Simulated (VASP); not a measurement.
A run of VASP 6.6.1 is set up as follows.

Contents of INCAR:

```
SYSTEM = MoSe2
PREC = Accurate
ENCUT = 600
EDIFF = 1E-6
ISMEAR = 0
SIGMA = 0.03
LREAL = .FALSE.
LASPH = .TRUE.
NELM = 80
ALGO = Normal
ISIF = 3
LWAVE = .FALSE.
LCHARG = .FALSE.
GGA = PE
IVDW = 12
IBRION = 2
NSW = 90
EDIFFG = -0.01
LATTICE_CONSTRAINTS = .TRUE. .TRUE. .FALSE.
KPAR = 4
```

File KPOINTS:

```
Automatic mesh
0
G
  12 12 1
  0 0 0
```

POSCAR

```
MoSe2
1.0
    3.2880000000      0.0000000000      0.0000000000
   -1.6440000000      2.8474915300      0.0000000000
    0.0000000000      0.0000000000     27.6750000000
Se Mo
4 2
Direct
    0.3333333300      0.6666666700      0.3252032500
    0.3333333300      0.6666666700      0.4417344200
    0.6666666700      0.3333333300      0.5582655800
    0.6666666700      0.3333333300      0.6747967500
    0.6666666700      0.3333333300      0.3834688300
    0.3333333300      0.6666666700      0.6165311700
```

Potentials or basis: VASP PAW PBE potentials, release 64 (Se, Mo_sv).

The run is started by

```console
$ cat potpaw_PBE.64/Se/POTCAR potpaw_PBE.64/Mo_sv/POTCAR > POTCAR
$ mpirun -np 4 vasp_std > vasp.out
```

Question: Estimate the dispersion energy per atom.

Answer: -0.410 eV.

Question: What does it give for the space group after relaxing (to 0.05 Å)?

Answer: P-3m1 (No. 164).

Question: Estimate the relaxed volume.

Answer: 42.99 Å³/atom.

Question: Estimate the band gap on the k mesh.

Answer: 1.12 eV, indirect (least direct gap 1.51 eV).

Final structure:
```yaml
crystal:
  lattice:
    - [3.28049, 0.00000, 0.00000]
    - [-1.64025, 2.84099, 0.00000]
    - [0.00000, 0.00000, 27.67500]
  atoms:
    - { symbol: Se, position: [0.33333, 0.66667, 0.32417] }
    - { symbol: Se, position: [0.33333, 0.66667, 0.44531] }
    - { symbol: Se, position: [0.66667, 0.33333, 0.55469] }
    - { symbol: Se, position: [0.66667, 0.33333, 0.67583] }
    - { symbol: Mo, position: [0.66667, 0.33333, 0.38474] }
    - { symbol: Mo, position: [0.33333, 0.66667, 0.61526] }
```

Timing: the PBE+D3(BJ) cell relaxation behind this (6 atoms in its input) took 8.8 min (wall time) on 4 MPI ranks of Intel Xeon 6975P-C (Granite Rapids). The host was shared, so the time is rough.
